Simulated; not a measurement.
Method: DFT PBE, scalar-relativistic, plane waves, PAW, and for the lanthanide a 4f-in-core norm-conserving potential. All cells share a 690 eV cutoff and Γ-centred k meshes spaced at most about 0.3 Å⁻¹ (about 0.25 or finer for metals, 2π included). No spin polarisation.

Each guess is relaxed in cell and atoms at zero pressure, on a coarse mesh first where it starts far from rest and then on a converged one. The steps can't lower the symmetry of the start, but it can rise. Energies are static (0 K, no zero-point motion).

Two unrelaxed guesses for Sm2C3:

Guess 1.

```cif
data_structure
_symmetry_space_group_name_H-M 'P-3m1'
_symmetry_Int_Tables_number 164
_cell_length_a 4.3510
_cell_length_b 4.3510
_cell_length_c 5.5487
_cell_angle_alpha 90.000
_cell_angle_beta 90.000
_cell_angle_gamma 120.000
_cell_volume 90.97
loop_
_atom_site_label
_atom_site_type_symbol
_atom_site_symmetry_multiplicity
_atom_site_Wyckoff_symbol
_atom_site_fract_x
_atom_site_fract_y
_atom_site_fract_z
_atom_site_occupancy
Sm1 Sm 2 d 0.33333 0.66667 0.19911 1
C1 C 2 d 0.33333 0.66667 0.67364 1
C2 C 1 a 0.00000 0.00000 0.00000 1
```

Guess 2.

```cif
data_structure
_symmetry_space_group_name_H-M 'I4/mmm'
_symmetry_Int_Tables_number 139
_cell_length_a 5.3806
_cell_length_b 5.3806
_cell_length_c 7.8416
_cell_angle_alpha 90.000
_cell_angle_beta 90.000
_cell_angle_gamma 90.000
_cell_volume 227.02
loop_
_atom_site_label
_atom_site_type_symbol
_atom_site_symmetry_multiplicity
_atom_site_Wyckoff_symbol
_atom_site_fract_x
_atom_site_fract_y
_atom_site_fract_z
_atom_site_occupancy
Sm1 Sm 4 c 0.00000 0.50000 0.00000 1
C1 C 4 e 0.50000 0.50000 0.21291 1
C2 C 2 a 0.00000 0.00000 0.00000 1
```

Question: Do they relax into the same structure? If not, which is lower?

Answer: No. Guess 2 ends lower, by 0.94 eV/atom. Guess 1: P-3m1 at 18.2 Å³/atom → P-3m1 at 16.5 Å³/atom; Guess 2: I4/mmm at 22.7 Å³/atom → I4/mmm at 15.0 Å³/atom. Counting C atoms around Sm (those within 1.25 times the shortest such distance or 1.15 times the sum of covalent radii, 1.27 where that leaves under three; a plus sign parts nearer from farther groups), the end of guess 1 has Sm 8 and the end of guess 2 has Sm 2+8. The end of guess 2 holds C–C units of three or more atoms (shortest 1.36 Å); in the end of guess 1 the shortest C–C distance is 2.87 Å. End of guess 1. Conventional cell: a = 4.210 Å, c = 5.371 Å. Sm has 4 C at 2.44–2.55 Å and 4 C at 2.75–2.82 Å; around C on a site of symmetry 3m lie 4 Sm at 2.44–2.55 Å, 1 Sm at 2.82 Å and 3 C at 2.87 Å; C on a site of symmetry -3m is surrounded by 6 Sm at 2.75 Å and 6 C at 2.87 Å. End of guess 2. Conventional cell: a = 4.941 Å, c = 6.142 Å. Sm is surrounded by 2 C at 2.47 Å, 4 C at 2.82 Å and 4 C at 3.00 Å; C on a site of symmetry 4mm is surrounded by 1 C at 1.36 Å, 1 C at 2.72 Å, 4 Sm at 2.82 Å and 4 Sm at 3.00 Å; C on a site of symmetry 4/mmm has 2 C at 1.36 Å and 4 Sm at 2.47 Å.

Ends held by symmetry can be saddle points. Neither end is the lowest form computed: that has space group I-43d (No. 220), is reached from a Materials Project cell and lies 0.36 eV/atom below the better end. Even the lowest of the cells shown lies +0.15 eV/atom against the elements. Some types were kept out of the candidates beforehand, so the set may lack a known form.

The lanthanide is trivalent by construction, without f bands, f moments or other valences. The reference runs of the other elements, and any phases without the lanthanide, used 420 eV, which shifts energies against them by under 10 meV/atom. The lanthanide's reference is the lowest of its hcp, dhcp and fcc cells.
